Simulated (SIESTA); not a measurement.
Runs of SIESTA 5.4.2 on CuO (Tenorite). Symmetry: Cc, No. 9, monoclinic system. Conventional cell: a = 4.689 Å, b = 3.427 Å, c = 5.132 Å, α = 90.00°, β = 99.65°, γ = 90.00°. Cu (site symmetry 1) has 4 O at 1.91 to 2.02 Å as nearest neighbours. O (site symmetry 1) has 4 Cu at 1.91 to 2.02 Å as nearest neighbours. 

```tsv
potentials or basis	gap on the mesh (eV)	pressure (GPa)	largest force (eV/Å)
PseudoDojo 0.4 standard (PBEsol files), SZ (energy shift 0.003 Ry)	none	5.7	1.10
PseudoDojo 0.4 standard (PBEsol files), SZP (energy shift 0.003 Ry)	none	0.7	(b)
PseudoDojo 0.4 standard (PBEsol files), DZ (energy shift 0.003 Ry; two zetas on semicore shells)	none	(a)	0.91
PseudoDojo 0.4 standard (PBEsol files), TZP (energy shift 0.003 Ry; two zetas on semicore shells)	none	(c)	0.77
PseudoDojo 0.4 standard (PBEsol files), TZDP (energy shift 0.003 Ry; two zetas on semicore shells)	none	-2.8	0.77
PseudoDojo 0.4 standard (PBEsol files), DZP (energy shift 0.003 Ry; two zetas on semicore shells)	none	-1.5	0.78
```

Alike in all rows: task band structure; level PBEsol; no spin polarisation; cell as given; k mesh 10 × 10 × 5; smearing fermi-dirac 0.05 eV; grid cutoff 800 Ry; energy shift 0.003 Ry.

Question: Fill in the values left out.

Answer: (a) -3.4; (b) 0.84; (c) -2.4.

Caveats: short orbitals over semicore shells can move pressures by several GPa; the basis of atomic orbitals isn't converged, which shifts pressures, moduli and gaps; the run has no spin polarisation; semilocal functionals often make such compounds metallic where correlation or magnetic order opens a gap, which also shifts bond lengths; the basis has no polarisation orbitals (some runs); forces of over 1 eV/Å show positions far from the minimum, so gaps and moduli don't describe the material at rest (some runs).

A gap of «none» marks a metal or a gap under the smearing width.

Cost: 6 timed runs behind this (PBEsol band structure; inputs of 4 atoms) needed 29 s to 3.5 min of wall time each (median 85 s), on one thread of AMD EPYC 7R43 (Zen 3). Launch command of the longest: `siesta CuO.fdf > CuO.out 2>&1`. The hosts were shared with other jobs, which can slow a run.
